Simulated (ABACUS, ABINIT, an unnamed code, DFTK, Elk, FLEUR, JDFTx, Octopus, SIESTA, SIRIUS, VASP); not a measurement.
## PbO: 12 runs at one level of theory

```
Pb O
1.0
     3.99000    0.00000    0.00000
     0.00000    3.99000    0.00000
     0.00000    0.00000    5.01000
Pb O
2 2
Direct
  0.50000 0.00000 0.76000
  0.00000 0.50000 0.24000
  0.50000 0.50000 0.00000
  0.00000 0.00000 0.00000
```

Alike in all runs: task single point; functional PBEsol; k mesh 7 × 7 × 6; occupations fermi-dirac, width 0.05 eV; no spin polarisation; no spin-orbit coupling. Pressure is positive in compression and, in plane waves, holds the error of the finite cutoff.

| program and potentials | plane-wave cutoff (eV) | notes | pressure (GPa) | largest force (eV/Å) |
| --- | --- | --- | --- | --- |
| ABACUS, PseudoDojo NC SR 0.4.1 PBEsol standard, plane waves | 1143 | - | -0.36 | 0.248 |
| Elk, all-electron APW+lo, large basis | - | - | - | 0.301 |
| JDFTx, PseudoDojo-SR-PBEsol-0.4.1-standard with smoothed tails | 1143 | - | -0.35 | 0.244 |
| SIRIUS, PseudoDojo 0.4.1 PBEsol standard (scalar relativistic) | 1152 | - | -0.35 | 0.244 |
| SIRIUS, all-electron FP-LAPW, apw+lo standard | - | - | - | 0.383 |
| FLEUR, all-electron, FLAPW | - | - | - | 0.321 |
| DFTK, PseudoDojo SR PBEsol 0.4.1 standard (PBEsol) | 1143 | - | -0.35 | 0.244 |
| ABINIT, PseudoDojo NC SR PBEsol v0.4.1 standard | 1143 | - | -0.35 | 0.244 |
| VASP, PBE PAW files O, Pb_d, 520 eV | 520 | potentials made for PBE | -0.84 | 0.288 |
| SIESTA, files PseudoDojo sr-pbesol-0.4.1-standard, DZP (energy shift 0.003 Ry; two zetas on semicore shells) | - | atomic basis | 1.89 | 0.139 |
| unnamed code, all-electron LAPW, scalar-relativistic | - | - | -0.88 | 0.326 |
| Octopus, pseudodojo_pbesol (PseudoDojo 0.4, PBEsol) | - | - | - | 0.251 |

Force on atom 1 (Pb), eV/Å:

| program and potentials | x | y | z |
| --- | --- | --- | --- |
| ABACUS, PseudoDojo NC SR 0.4.1 PBEsol standard, plane waves | 0.000 | 0.000 | 0.248 |
| Elk, all-electron APW+lo, large basis | 0.000 | 0.000 | 0.301 |
| JDFTx, PseudoDojo-SR-PBEsol-0.4.1-standard with smoothed tails | 0.000 | 0.000 | 0.244 |
| SIRIUS, PseudoDojo 0.4.1 PBEsol standard (scalar relativistic) | 0.000 | 0.000 | 0.244 |
| SIRIUS, all-electron FP-LAPW, apw+lo standard | 0.000 | 0.000 | 0.383 |
| FLEUR, all-electron, FLAPW | 0.000 | 0.000 | 0.321 |
| DFTK, PseudoDojo SR PBEsol 0.4.1 standard (PBEsol) | 0.000 | 0.000 | 0.244 |
| ABINIT, PseudoDojo NC SR PBEsol v0.4.1 standard | 0.000 | 0.000 | 0.244 |
| VASP, PBE PAW files O, Pb_d, 520 eV | 0.000 | 0.000 | 0.288 |
| SIESTA, files PseudoDojo sr-pbesol-0.4.1-standard, DZP (energy shift 0.003 Ry; two zetas on semicore shells) | 0.000 | 0.000 | -0.139 |
| unnamed code, all-electron LAPW, scalar-relativistic | 0.000 | 0.000 | 0.326 |
| Octopus, pseudodojo_pbesol (PseudoDojo 0.4, PBEsol) | 0.000 | 0.000 | 0.251 |

The pressure spans -0.88 (unnamed code, all-electron LAPW, scalar-relativistic) to 1.89 GPa (SIESTA, files PseudoDojo sr-pbesol-0.4.1-standard, DZP (energy shift 0.003 Ry; two zetas on semicore shells)), with all-electron results at -0.88. The pressure on the cell as given of SIESTA, files PseudoDojo sr-pbesol-0.4.1-standard, DZP (energy shift 0.003 Ry; two zetas on semicore shells) lies far from the others; the cause wasn't traced. Rows in atomic bases carry the error of their basis and grid, which can be large.

Differences between rows come from potentials, basis sets and numerical settings, since the functional is the same but for its coding. Runs on potential files found faulty are left out.

Timing: PBEsol single point in ABINIT, 12 min on one thread. The hosts were shared with other jobs.
